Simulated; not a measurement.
## NaNiO2 (C2/m): total moment held at 0.7 μB

Level of theory: DFT, PBE, all-electron PAW with datasets made for the crystal, scalar-relativistic.

Command: `dft run input.yaml --threads 2 --pin off --max-ram 6144MiB --backend cpu --events-out ev --progress --plain --runs-dir out`

```yaml
crystal:
  lattice:
    - [2.665, -1.43, 0.0]
    - [2.665, 1.43, 0.0]
    - [-1.9576592612, 0.0, 5.2359975379]
  atoms:
    - { symbol: Na, position: [0.5, 0.5, 0.5] }
    - { symbol: Ni, position: [0.0, 0.0, 0.0], spin: 0.7 }
    - { symbol: O, position: [0.278, 0.278, 0.795] }
    - { symbol: O, position: [0.722, 0.722, 0.205] }
magnetization:
  spin_polarized: true
  initial_magnetization: 0.7
  spin_locking: { lock_magnetization: hard }
kpoints:
  mp_grid: { grid: [12, 12, 6] }
scf:
  occupations: { method: fermi_dirac, width: 0.03 }
  lower_state_search: "off"
hamiltonian:
  xc: pbe
  pseudopotentials: { kind: all_electron, datasets: crystal }
output:
  forces: true
  stress: true
  eigenvalues: false
```

Output:

```
settings of this run that can trade accuracy for cost: output.eigenvalues: false. Do not mix this run's numbers with those of runs without the same settings; the input reference describes each key
hamiltonian.pseudopotentials.datasets: crystal makes datasets for this crystal and solves the spheres of its atoms anew in each pass: cutoff 480.0 eV, the density's 1920.0 eV; for an error of 0.50 meV an atom under PBE, 2.0 meV for the cell; an energy difference from a run of another recipe may be off by several times the error for the cell, under r2SCAN by more, where some 0.1 meV an atom stays a …
Engine: dft
Pseudopotentials: kind: all_electron
Pseudopotential: Na, paw, valence charge 9, recommended cutoff 480 eV (normal), crystal/all_electron/pbe/scalar/gaussian/Na, Koelling and Harmon's equation, gaussian nucleus
Pseudopotential: Ni, paw, valence charge 18, recommended cutoff 480 eV (normal), crystal/all_electron/pbe/scalar/gaussian/Ni, Koelling and Harmon's equation, gaussian nucleus
Pseudopotential: O, paw, valence charge 6, recommended cutoff 480 eV (normal), crystal/all_electron/pbe/scalar/gaussian/O, Koelling and Harmon's equation, gaussian nucleus
Functional definition: PBE
  parameter kappa = 0.804
  parameter beta = 0.06672455060314922
  exchange = pbe_x(kappa = kappa, mu = beta*pi^2/3)
  correlation = pbe_c(beta = beta)
Crystal: 4 atoms, lattice volume = 39.908 Å³
Basis set: ecut = 480 eV, 953 PW (Γ), exchange–correlation on 48×48×80 points (8 copies of the dense FFT grid, shifted against one another)
Bands: 24, of which v1, the nominal top of the filled ones, is band 20 counted from 1 (19 counted from 0)
Symmetry: 4 space group operations
Space group: C2/m (ITA 12), of the structure as read, at distance tolerance 3.4e-5 Å
Magnetic group: BNS 12.58 (UNI 65), of the structure as read, at distance tolerance 3.4e-5 Å
k-points: 242 of 864
Non-local potential: Na, projectors of the file, l = 0: 2, l = 1: 2
Non-local potential: Ni, projectors of the file, l = 0: 2, l = 1: 2, l = 2: 2
Non-local potential: O, projectors of the file, l = 0: 1, l = 1: 2
PAW form: soft (Blöchl's): semilocal exchange-correlation on the pseudo side does not see the compensation charge
PAW one-centre angular grid: Na, 110 points (default); XC on its mesh's 2019 points in the sphere
PAW one-centre angular grid: Ni, 590 points (default); XC on its mesh's 1845 points in the sphere
PAW one-centre angular grid: O, 110 points (default); XC on its mesh's 1907 points in the sphere
Initial density: superposition of atomic densities (chi_scale 0.1, normalization cell, long waves kept (reshape's long-wave potential 0.12 eV rms))
Starting moments: Σ|m| = 0.7 μB on 1 of 4 sites
Initial wavefunctions: pseudopotential atomic-orbital guess
Functional: x = pbe(κ = 0.804, μ = 0.2195149727645171), c = pbe(β = 0.06672455060314922)
iter 1 solved again at ethr=1.23e-2 eV; its pass at ethr=1.00e-1 eV (dr2=4.80e0 eV) is discarded
SCF iter   1: F=—  HF=-49899.563034 eV  |F-HF|=—  |Δ(HF+E_count)|=         —  Δρ=5.41e-2 (↑5.41e-2 ↓5.06e-2)  dr2=5.00e0  dr2_m=7.58e-2  M=0.700 μB ∫|m|=0.708 μB  β_m=0.30  ethr=1.23e-2  ⟨swp⟩=2.0  Hψ=59332  notcnv=0
preconditioner: auto → Kerker (q_TF=auto, 2.718 Å⁻¹)  [metal: Δε(μ)=0.005 eV  Ē_g=15.870 eV  σ=0.030 eV  W_gap=0.04  n_scr=16 (ndim 8)  ℏωp=31.7 eV  f_vac=0.000  D(μ)=2.47/eV (n_scr^D=28)]
spin=Collinear: Kerker preconditioning applied to the charge; magnetization (m = ρ↑ − ρ↓) channel mixes plain (no charge-response kernel on spin).
SCF iter   2: F=—  HF=-49899.181692 eV  |F-HF|=—  |Δ(HF+E_count)|=   3.81e-1  Δρ=3.33e-2 (↑2.88e-2 ↓3.33e-2)  dr2=1.88e0  dr2_m=4.29e-2  M=0.700 μB ∫|m|=0.710 μB  β_m=0.45  ethr=1.23e-2  ⟨swp⟩=2.1  Hψ=23288  notcnv=0  defer=24
SCF iter   3: F=—  HF=-49899.480324 eV  |F-HF|=—  |Δ(HF+E_count)|=   2.99e-1  Δρ=4.44e-2 (↑4.15e-2 ↓4.44e-2)  dr2=3.82e0  dr2_m=2.50e-2  M=0.700 μB ∫|m|=0.727 μB  β_m=0.39  ethr=4.83e-3  ⟨swp⟩=3.5  Hψ=27420  notcnv=0  defer=12
SCF iter   4: F=—  HF=-49899.140736 eV  |F-HF|=—  |Δ(HF+E_count)|=   3.40e-1  Δρ=1.15e-2 (↑9.04e-3 ↓1.15e-2)  dr2=5.25e-1  dr2_m=4.75e-3  M=0.700 μB ∫|m|=0.739 μB  β_m=0.55  ethr=4.83e-3  ⟨swp⟩=3.4  Hψ=26337  notcnv=0  defer=14
SCF iter   5: F=—  HF=-49899.120927 eV  |F-HF|=—  |Δ(HF+E_count)|=   1.98e-2  Δρ=6.11e-3 (↑5.52e-3 ↓6.11e-3)  dr2=1.67e-1  dr2_m=5.08e-4  M=0.700 μB ∫|m|=0.741 μB  β_m=0.76  ethr=1.35e-3  ⟨swp⟩=3.6  Hψ=29745  notcnv=0  defer=26
SCF iter   6: F=—  HF=-49899.103804 eV  |F-HF|=—  |Δ(HF+E_count)|=   1.71e-2  Δρ=3.71e-3 (↑2.94e-3 ↓3.71e-3)  dr2=4.51e-2  dr2_m=1.45e-4  M=0.700 μB ∫|m|=0.742 μB  β_m=0.84  ethr=4.29e-4  ⟨swp⟩=3.8  Hψ=25204  notcnv=0  defer=119
SCF iter   7: F=—  HF=-49899.092599 eV  |F-HF|=—  |Δ(HF+E_count)|=   1.12e-2  Δρ=1.75e-3 (↑1.72e-3 ↓1.75e-3)  dr2=7.18e-3  dr2_m=1.52e-5  M=0.700 μB ∫|m|=0.740 μB  β_m=0.84  ethr=1.16e-4  ⟨swp⟩=4.0  Hψ=27892  notcnv=0  defer=46
SCF iter   8: F=—  HF=-49899.093388 eV  |F-HF|=—  |Δ(HF+E_count)|=   7.89e-4  Δρ=2.12e-3 (↑1.82e-3 ↓2.12e-3)  dr2=6.14e-3  dr2_m=1.56e-5  M=0.700 μB ∫|m|=0.741 μB  β_m=0.92  ethr=1.84e-5  ⟨swp⟩=2.6  Hψ=28075  notcnv=0  defer=83
iter 9 solved again at ethr=7.13e-7 eV; its pass at ethr=1.58e-5 eV (dr2=2.78e-4 eV) is discarded
SCF iter   9: F=—  HF=-49899.093175 eV  |F-HF|=—  |Δ(HF+E_count)|=   2.13e-4  Δρ=5.22e-4 (↑3.92e-4 ↓5.22e-4)  dr2=2.86e-4  dr2_m=7.18e-6  M=0.700 μB ∫|m|=0.740 μB  β_m=0.92  ethr=7.13e-7  ⟨swp⟩=2.1  Hψ=50194  notcnv=0  defer=13
SCF iter  10: F=—  HF=-49899.093280 eV  |F-HF|=—  |Δ(HF+E_count)|=   1.05e-4  Δρ=3.63e-4 (↑2.97e-4 ↓3.63e-4)  dr2=1.37e-4  dr2_m=1.99e-6  M=0.700 μB ∫|m|=0.740 μB  β_m=0.96  ethr=7.13e-7  ⟨swp⟩=2.6  Hψ=22608  notcnv=0  defer=6
SCF iter  11: F=—  HF=-49899.093288 eV  |F-HF|=—  |Δ(HF+E_count)|=   7.75e-6  Δρ=8.66e-5 (↑5.29e-5 ↓8.66e-5)  dr2=1.04e-5  dr2_m=2.87e-7  M=0.700 μB ∫|m|=0.740 μB  β_m=0.87  ethr=3.52e-7  ⟨swp⟩=3.0  Hψ=23198  notcnv=0  defer=1
SCF iter  12: F=—  HF=-49899.093310 eV  |F-HF|=—  |Δ(HF+E_count)|=   2.15e-5  Δρ=5.88e-5 (↑2.70e-5 ↓5.88e-5)  dr2=2.85e-6  dr2_m=1.60e-7  M=0.700 μB ∫|m|=0.740 μB  β_m=0.87  ethr=2.67e-8  ⟨swp⟩=3.0  Hψ=26007  notcnv=0
SCF iter  13: F=—  HF=-49899.093311 eV  |F-HF|=—  |Δ(HF+E_count)|=   1.22e-6  Δρ=1.96e-5 (↑1.75e-5 ↓1.96e-5)  dr2=2.68e-7  dr2_m=2.29e-8  M=0.700 μB ∫|m|=0.740 μB  β_m=0.81  ethr=7.31e-9  ⟨swp⟩=3.0  Hψ=22653  notcnv=0
SCF iter  14: F=—  HF=-49899.093311 eV  |F-HF|=—  |Δ(HF+E_count)|=   9.84e-8  Δρ=1.93e-5 (↑1.07e-5 ↓1.93e-5)  dr2=3.41e-7  dr2_m=1.01e-8  M=0.700 μB ∫|m|=0.740 μB  β_m=0.81  ethr=6.86e-10  ⟨swp⟩=3.1  Hψ=23810  notcnv=0
SCF iter  15: F=-49899.093311 eV  HF=-49899.093311 eV  |F-HF|=5.62e-9  |Δ(HF+E_count)|=   4.74e-9  Δρ=2.70e-6 (↑2.70e-6 ↓2.56e-6)  dr2=9.26e-9  dr2_m=9.91e-11  M=0.700 μB ∫|m|=0.740 μB  ethr=6.86e-10  ⟨swp⟩=3.0  Hψ=22942  notcnv=0
SCF 1 converged in 15 iterations: F = -49899.093310 eV  dr2 = 9.26e-9
  Residual-converged pass: ⟨swp⟩=3.0  Hψ=23845  notcnv=0  max |occ|·‖R‖ = 6.7e-6 eV (tolerance 6.7e-6 eV)  dr2=9.44e-9  dr2_m=9.82e-11  dr2_onsite=9.49e-9  max |Δocc| = 1.5e-10
  greatest PAW one-centre occupation: 1.001 electrons in one spin orbital (limit 2), on the Ni atom at site 1 (counted from 0), in its partial waves of l = 1
SCF converged after 15 iterations
Stability checked in part: among states of this total moment the steps that led to this state did not find it unstable. No probe was made; neither looks for a lower state of another moment (fixed_total_moment; see scf.lower_state_search)
Magnetization: 0.7000 μB (19.8500 up, 19.1500 down)
Absolute magnetization: 0.7398 μB (∫|ρ↑−ρ↓|)
Spin contamination: 0.0453 ħ² per cell (⟨S²⟩ above its minimum at these occupations)
Per-site moments (μB) at R_I (Å): [(0.001827927009375684, 0.9450105394913982), (0.5206512463717132, 0.8050065616171704), (0.07444739880964818, 0.8050065616171705), (0.07444739880964805, 0.8050065616171704)]
Free energy (F): -49899.093310 eV
Harris-Foulkes:  -49899.093310 eV  (|F-HF|=5.62e-9)
Internal energy: -49899.086358 eV  (E = F + TS)
E sigma→0 (E₀):  -49899.089834 eV
Entropy (-TS):   -0.006952 eV (-1.738 meV/atom)
Past the cutoff: the bands carry plane waves up to 1.75 times it, of which those up to 1.5 times it add -0.000174 eV an atom, each by itself; the spheres take 0.000116 eV an atom off the energy for waves past 1.75 times it
By the cutoff:   a pressure is off by up to 0.006 GPa (1.2 times the spheres' own share and the shells' term, over an atom's volume, and 0.004 GPa: a bound that held against runs at twice the plane waves)
Past the cutoffs: a stress includes 0.0021 GPa for waves and charges beyond them, in addition to the slope of what the spheres take
In the spheres:  the bands' charges fall short by 2.5e-6 e at most (sound up to 1e-3)
Fermi energy:    9.783281 (↑ 9.489126, ↓ 10.077436) eV
--- Per-component energies (eV) ---
  E_band       = -589.765770
  E_kinetic    = 584.078037
  E_local      = -4435.112272  (includes V_loc(G=0)·N_el)
  E_nonlocal   = -780.245933
  E_hartree    = 2132.407103
  E_xc         = -205.006815
  E_vxc        = -266.577634  (∫ρ·V_xc dr)
  E_paw        = -50979.479609  (= ΣΔE_a)
  E_vpaw       = -7616.811194  (= ΣTr[D̂ρ^β])
  E_ewald      = -3875.821109
  E_smearing   = -0.006952  (= −TS)
  E_closure    = 7660.094239  (closes the sum)
  Σ components = -49899.093310   (vs F -49899.093310, Δ=0.00e0)
  The terms above E_closure are by the made datasets' own strengths, without shells solved beside the bands.
--- Forces (eV/Å), atoms counted from 1 ---
  atom   1  Na     0.00000000     0.00000000     0.00000000
  atom   2  Ni     0.00000000     0.00000000     0.00000000
  atom   3  O      0.23521876     0.00000000     0.93221254
  atom   4  O     -0.23521876     0.00000000    -0.93221254
  max |Σ_I F_I| component: 2.78e-17 eV/Å
--- Stress (GPa, compression-positive) ---
        1.338782       0.000000      -1.192018
        0.000000       0.062250       0.000000
       -1.192018       0.000000      -2.305800
  P = ⅓ Tr σ = -0.3016 GPa (-3.016 kbar)
settings of this run that can trade accuracy for cost: output.eigenvalues: false. Do not mix this run's numbers with those of runs without the same settings; the input reference describes each key
```

Site moments (μB): Na1 0.00, Ni2 0.52, O3 0.07, O4 0.07. Cell moment 0.70 μB.

The magnetic group in the log treats spin as a scalar label, without spin–orbit coupling.

The runs typed with the search for lower states off end where their start leads. None of this fixes the real material's magnetic order: only patterns that fit the cell were computed, without spin fluctuations and on one mesh and smearing, with a functional that can overstate moments.

It took 86 s on 2 threads of Arm Neoverse V2 (shared host), peak memory 2.2 GiB.
